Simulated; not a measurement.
**Al3GaN4: a faulty run and its cure**

Intended: Al3GaN4, PBE, plane waves and PAW. The input:

```yaml
crystal:
  lattice:
    - [4.40143853, 0.0, 0.0]
    - [0.0, 4.40143853, 0.0]
    - [0.0, 0.0, 4.40143853]
  atoms:
    - { symbol: Al, position: [0.5, 0.5, 0.0] }
    - { symbol: Al, position: [0.0, 0.0, 0.0] }
    - { symbol: Al, position: [0.0, 0.5, 0.5] }
    - { symbol: Ga, position: [0.5, 0.0, 0.5] }
    - { symbol: "N", position: [0.74416343, 0.74416343, 0.25583657] }
    - { symbol: "N", position: [0.74416343, 0.25583657, 0.74416343] }
    - { symbol: "N", position: [0.25583657, 0.74416343, 0.74416343] }
    - { symbol: "N", position: [0.25583657, 0.25583657, 0.25583657] }
basis:
  ecutwfc: 420
kpoints:
  mp_grid: { grid: [6, 6, 6] }
hamiltonian:
  xc: pbe
scf:
  occupations: { method: gaussian, width: 0.1 }
  max_iter: 75
output:
  forces: true
  stress: true
  eigenvalues: true
```

Command:

```bash
dft run input.yaml --threads 2 --pin off --max-ram 5120MiB --backend cpu --events-out ev --progress --plain --runs-dir out
```

From the log (HF is the Harris–Foulkes energy, dr2 the density residual in eV):

```text
Pseudopotential: Al, paw, valence charge 3, recommended cutoff 420 eV (normal)
Pseudopotential: Ga, paw, valence charge 13, recommended cutoff 420 eV (normal)
Pseudopotential: N, paw, valence charge 5, recommended cutoff 420 eV (normal)
Crystal: 8 atoms, lattice volume = 85.268 Å³
Basis set: ecut = 420 eV, 1743 PW (Γ), exchange–correlation on 60×60×60 points (8 copies of the dense FFT grid, shifted against one another)
Bands: 29, of which v1, the nominal top of the filled ones, is band 21 counted from 1 (20 counted from 0)
Symmetry: 8 space group operations
Space group: P-42m (ITA 111), of the structure as read, at distance tolerance 4.4e-5 Å
k-points: 40 of 216 (time reversal used)
Initial density: superposition of atomic densities, corrected by the library's trained network
SCF iter   1: HF=-6940.226244 eV  Δρ=1.07e-3  dr2=1.29e-3
SCF iter   2: HF=-6940.226388 eV  Δρ=5.82e-4  dr2=2.72e-4
SCF iter   3: HF=-6940.226527 eV  Δρ=1.82e-4  dr2=2.75e-5
automatic band count: iteration 3 solves 28 bands in place of 29: the levels show a gap, and the empty bands left out lie too high to hold charge; the band table lists the bands solved (type scf.n_extra_bands for more)
SCF iter   4: HF=-6940.226672 eV  Δρ=6.65e-5  dr2=2.57e-6
SCF iter   5: HF=-6940.226673 eV  Δρ=2.54e-5  dr2=3.22e-7
SCF iter   6: F=-6940.226674 eV  HF=-6940.226674 eV  Δρ=5.39e-6  dr2=1.80e-8
SCF 1 converged in 6 iterations: F = -6940.226674 eV  dr2 = 1.80e-8
SCF converged after 6 iterations
Free energy (F): -6940.226674 eV
E sigma→0 (E₀):  -6940.226674 eV
Fermi energy:    9.422868 eV
--- Forces (eV/Å), atoms counted from 1 ---
  atom   1  Al    -0.00000000     0.00000000     0.00000000
  atom   2  Al    -0.00000000     0.00000000     0.00000000
  atom   3  Al    -0.00000000     0.00000000     0.00000000
  atom   4  Ga    -0.00000000     0.00000000     0.00000000
  atom   5  N      1.31353427    -0.13035088    -1.31353427
  atom   6  N      1.31353427     0.13035088     1.31353427
  atom   7  N     -1.31353427    -0.13035088     1.31353427
  atom   8  N     -1.31353427     0.13035088    -1.31353427
--- Stress (GPa, compression-positive) ---
        5.784492       0.000000       0.000000
        0.000000       6.133427      -0.000000
        0.000000      -0.000000       5.784492
  P = ⅓ Tr σ = 5.9008 GPa (59.008 kbar)
```

**Question.** What is the cause?
A. No empty bands beside a smearing
B. A smearing wider than the gap allows
C. A Hubbard U on a species that isn't in the cell
D. No spin polarisation on a magnet
E. Two atoms' positions swapped

**Answer.** E. Two unlike atoms sit on each other's sites. The cure is the atoms on their own sites.

Fix (which also takes the smearing and iteration limit of the reference run):

```diff
 crystal:
   atoms:
-    - { symbol: Al, position: [0.0, 0.0, 0.0] }
+    - { symbol: Al, position: [0.5, 0.0, 0.5] }
-    - { symbol: Ga, position: [0.5, 0.0, 0.5] }
+    - { symbol: Ga, position: [0.0, 0.0, 0.0] }
 scf:
-  occupations: { method: gaussian, width: 0.1 }
-  max_iter: 75
+  occupations: { method: gaussian, width: 0.02 }
```

Result of the mended run: a gap on the mesh of 3.46 eV, a largest force of 0.022 eV/Å. The faulty run's energy lay 34.0 meV per atom higher.

The mended run took 6 s on 2 threads of Intel(R) Xeon(R) Processor @ 2.50GHz (Skylake/Cascade Lake), with other jobs on the host, peak memory 0.37 GiB.